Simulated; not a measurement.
AlPt:

```
CELL_PARAMETERS angstrom
4.87893 0.00000 0.00000
0.00000 4.87893 0.00000
0.00000 0.00000 4.87893
ATOMIC_POSITIONS crystal
Pt 0.84494 0.65506 0.34494
Pt 0.65506 0.34494 0.84494
Pt 0.34494 0.84494 0.65506
Pt 0.15506 0.15506 0.15506
Al 0.15597 0.34403 0.65597
Al 0.34403 0.65597 0.15597
Al 0.65597 0.15597 0.34403
Al 0.84403 0.84403 0.84403
```

The cell is a database's computed one.

Base run:

```yaml
Program: an electronic-structure code
Functional: PBEsol
Potentials_or_basis: built-in PAW
Cutoff: "420 eV (not typed: the program's choice for these potentials)"
k_mesh: 5 × 5 × 5
Occupations: fermi-dirac, width 0.05 eV
Spin: no spin polarisation
```

Its results: band gap on the k mesh none (metal or under the smearing width); pressure -1.2 GPa; largest force 0.053 eV/Å.

Question: The run is repeated on the same cell with these changes: functional from PBEsol to PBE. What comes out?

Answer: Band gap on the k mesh none (metal or under the smearing width); pressure 4.5 GPa; largest force 0.025 eV/Å.

PBE binds less tightly than PBEsol, so the same cell stands under more pressure.

Caveats: the PAW data sets come from PBE, with cores solved anew for the run's functional, which leaves a small shift of forces and pressure (some runs); spin-orbit coupling is left out, which moves the levels of the heavy elements (some runs).

Wall time of the runs with 8 atoms in the input: PBEsol single point, 1.8 s; PBE band structure, 12 s. They ran on 4 threads of Arm Neoverse V2. Launch command: `dft run input.yaml --threads 4 --pin off --max-ram 11264MiB --backend cpu --events-out ev --progress --plain --runs-dir out`. The times give a sense of scale, and aren't a controlled comparison. The hosts were shared, so the times are rough. The program was a development build.
